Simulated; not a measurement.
# What strain does to Mo2SeS3 (P3m1)

Mo2SeS3 (P3m1) from a database structure, relaxed with r2SCAN+rVV10 in a plane-wave code. Space group P3m1 (No. 156), trigonal; conventional cell a = 3.205 Å, c = 12.596 Å, 18.67 Å³ an atom. Mo has 6 S at 2.41 Å; Mo has 3 S at 2.40 Å and 3 Se at 2.52 Å; Se has 3 Mo at 2.52 Å; S has 3 Mo at 2.41 Å; S has 3 Mo at 2.40 Å.

The axes x, y and z are those of this cell:
```xyz
6
Lattice="3.2048 0.0000 0.0000 -1.6024 2.7755 0.0000 0.0000 0.0000 12.5961" Properties=species:S:1:pos:R:3 pbc="T T T"
Mo    0.0000    1.8503    9.4125
Mo    0.0000    0.0000    3.2412
Se    0.0000    1.8503    1.5374
S     0.0000    0.0000   10.9576
S     0.0000    0.0000    7.8659
S     0.0000    1.8503    4.7737
```

Unstrained: PBE gives an indirect gap of 0.748 eV, from Γ to K; the least direct gap is 1.221 eV at K. The r2SCAN gap is indirect, 0.808 eV (Γ to K), below the direct gap of 1.317 eV at K. HSE06 gives an indirect gap of 1.175 eV, from Γ to K; the least direct gap is 1.629 eV at K. Meshes: PBE 12×12×2, r2SCAN 12×12×2, HSE06 6×6×2. Strains are changes of length per length, and xy shears are angles. After each strain the atoms were relaxed again with r2SCAN+rVV10 within the symmetry that the strain leaves, so tilts or polar shifts that break it weren't tested; points keep the names that they have in the unstrained zone. The values are computed, spin-unpolarised, and not measurements.

Changes of the least gap in eV (an overlap counts as a negative gap):
```json
{"strain": "isotropic +2.3 % on every length", "volume change (%)": "+7.1", "space group": "P3m1", "PBE": "-0.328", "r2SCAN": "-0.338", "HSE06": "-0.368"}
{"strain": "xy shear, engineering strain (angle) -0.58 %", "volume change (%)": "0.0", "space group": "P1", "PBE": "0.000", "r2SCAN": "+0.001", "HSE06": "0.000"}
{"strain": "uniaxial +4.0 % along y", "volume change (%)": "+4.0", "space group": "Cm", "PBE": "-0.346", "r2SCAN": "-0.357", "HSE06": "-0.386"}
```

Isotropic +2.3 % on every length. HSE06: the gap goes from 1.175 to 0.807 eV (-0.368 eV). Stress change with PBE, compression positive: xx -5.64, yy -5.64, zz -1.43 GPa. For HSE06, dE_g/d ln V = -5.4 eV over this step.

Xy shear, engineering strain (angle) -0.58 %. HSE06: the gap goes from 1.175 to 1.175 eV (0.000 eV). Stress change with PBE, compression positive: xx 0.00, yy +0.01, zz 0.00, xy +0.45 GPa.

Uniaxial +4.0 % along y, other directions held. HSE06: the gap goes from 1.175 to 0.789 eV (-0.386 eV); the edges go from Γ → K to Γ → (0.320, 0.339, 0.497). Stress change with PBE, compression positive: xx -2.00, yy -7.40, zz -0.64 GPa.

Spin-orbit coupling is left out.

Where an edge lies off the special points, it is a point of the mesh or the k point where a search put PBE's edge or least direct gap, reused for the other functionals, whose own edges may lie a little apart.

Coordinates of k points refer to the reciprocal vectors of the primitive cell of the runs.

The meshes of the hybrids are coarse, so their gaps aren't converged to the digits shown.

Wall time of the runs with 6 atoms in the input: PBE single point (4 runs), 4.8 to 20 s each; r2SCAN single point (4 runs), 12 to 47 s each; HSE06 single point (4 runs), 78 s to 2.7 min each. They ran on 4 threads of Arm Neoverse V1. Launch command: `dft run input.yaml --threads 4 --pin off --max-ram 4608MiB --backend cpu --events-out ev --progress --plain --runs-dir out`. The times give a sense of scale, and aren't a controlled comparison. The hosts were shared, so the times are rough. The program was a development build.
